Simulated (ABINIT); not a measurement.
Crystal: LiBr.

```
Br Li
1.0
     0.00000    2.75065    2.75065
     2.75065    0.00000    2.75065
     2.75065    2.75065    0.00000
Br Li
1 1
Direct
  0.50000 0.50000 0.50000
  0.00000 0.00000 0.00000
```

Base run:

| Quantity | Value |
| --- | --- |
| Program | ABINIT 10.8.3 (patched build) |
| Functional | r2SCAN |
| Potentials or basis | JTH PAW PBE v2.0 |
| Cutoff | 490 eV |
| k mesh | 8 × 8 × 8 |
| Occupations | fermi-dirac, width 0.05 eV |
| Spin | no spin polarisation |

Its results: band gap on the k mesh 5.81 eV, direct; pressure -0.3 GPa.

**Question.** The run is repeated on the same cell with these changes: functional from r2SCAN to PBEsol; potentials or basis from JTH PAW PBE v2.0 to PseudoDojo NC SR PBEsol v0.4.1 standard; cutoff from 490 eV to 1007 eV. What comes out?

**Answer.** Band gap on the k mesh 4.77 eV, direct; pressure -1.3 GPa.

Caveats: the PAW data sets were made with another functional, which shifts forces and pressure a little (some runs).

Wall-clock times with 2 atoms in the input: PBEsol band structure, 30 s; r2SCAN band structure, 38 s. They ran on 4 MPI ranks of Intel Xeon Platinum 8259CL (Skylake/Cascade Lake). Launch command: `mpirun --bind-to none -np 4 abinit run.abi > log 2>&1`. This isn't a like-for-like benchmark. The hosts were shared with other jobs.
